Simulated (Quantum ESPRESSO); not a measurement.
**GeP under changes of volume**

One of the cells (17.848 Å³/atom); the others are scaled copies at fixed shape and fractional positions:

```
CELL_PARAMETERS angstrom
-1.76679 1.76679 2.85890
1.76679 -1.76679 2.85890
1.76679 1.76679 -2.85890
ATOMIC_POSITIONS crystal
Ge 0.00527 0.00527 0.00000
P 0.42173 0.42173 0.00000
```

The cell comes from a database or a generator and needn't be the stable form of this composition.

```yaml
Program: Quantum ESPRESSO 7.5
Functional: PBE
Potentials_or_basis: SSSP 1.3 efficiency PBE
Cutoff: 748 eV
Density_cutoff: 5987 eV
k_mesh: 11 × 11 × 11
Occupations: fermi-dirac, width 0.05 eV
Spin: no spin polarisation
```

```tsv
volume (Å³/atom)	energy over the lowest point (meV/atom)	pressure (GPa)	largest force (eV/Å)
16.777	40.77	9.0	0.371
17.134	23.56	6.6	0.301
17.491	?	?	?
17.848	3.63	2.5	0.173
18.205	0.00	0.7	0.116
18.562	0.19	-0.9	0.063
18.919	3.78	-2.3	0.013
```

Task: What does the run at 17.491 Å³/atom give?

Result: Energy over the lowest point 11.40 meV/atom; pressure 4.4 GPa; largest force 0.235 eV/Å.

Worked out: A Birch-Murnaghan fit of order 3 (a polynomial in V^(-2/3)) to the other rows has its minimum at 18.37 Å³/atom with B0 = V·E''(V) = 83 GPa and B' = 3.7 at fixed shape and positions, which overstates the stiffness. It gives 11.33 meV/atom at 17.491 Å³/atom, against the run's 11.40, and -dE/dV = 4.4 GPa, against 4.4.

Energies are extrapolated to zero smearing.

Time and hardware: 7 timed runs behind this (PBE single point; inputs of 2 atoms) took 51 to 53 s of wall time each (median 51 s), on one thread of Arm Neoverse V2. Launch command: `OMP_NUM_THREADS=1 pw.x -in pw.in > pw.out`. The hosts were shared with other jobs.
